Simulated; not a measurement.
Input of a run:

Contents of input.yaml:

```yaml
crystal:
  lattice:
    - [2.0145, 1.1630721173, 7.475]
    - [-2.0145, 1.1630721173, 7.475]
    - [0.0, -2.3261442346, 7.475]
  atoms:
    - { symbol: Ba, position: [0.72997, 0.746416, 0.7236] }
    - { symbol: Ba, position: [0.263531, 0.26839, 0.269918] }
    - { symbol: "N", position: [-0.014948, -0.00153, 0.019005] }
hamiltonian:
  xc: pbe
  pseudopotentials: { kind: paw }
kpoints:
  mp_grid: { grid: [8, 8, 8] }
scf:
  occupations: { method: fermi_dirac, width: 0.05 }
output:
  forces: true
  stress: true
  eigenvalues: true
```

Potentials or basis: built-in PAW.

Run with:

```bash
$ dft run input.yaml --threads 2 --pin off --max-ram 5120MiB --backend cpu --events-out ev --progress --plain --runs-dir out
```

Question: What does it give for the band gap on the k mesh?

Answer: None (metal or under the smearing width).

Question: Estimate the largest force.

Answer: 0.128 eV/Å.

Question: Estimate the pressure.

Answer: 0.2 GPa.

Stress tensor (GPa, compression positive):
```
 0.10 -0.03  0.09
-0.03  0.00 -0.21
 0.09 -0.21  0.45
```

Spin-orbit coupling is left out, which matters for the levels of Ba.

Time and hardware: the PBE single point behind this (3 atoms in its input) took 19 s (wall time) on 2 threads of Arm Neoverse V2, with a peak memory of 0.64 GiB. The host was shared with other jobs. The program was a development build.
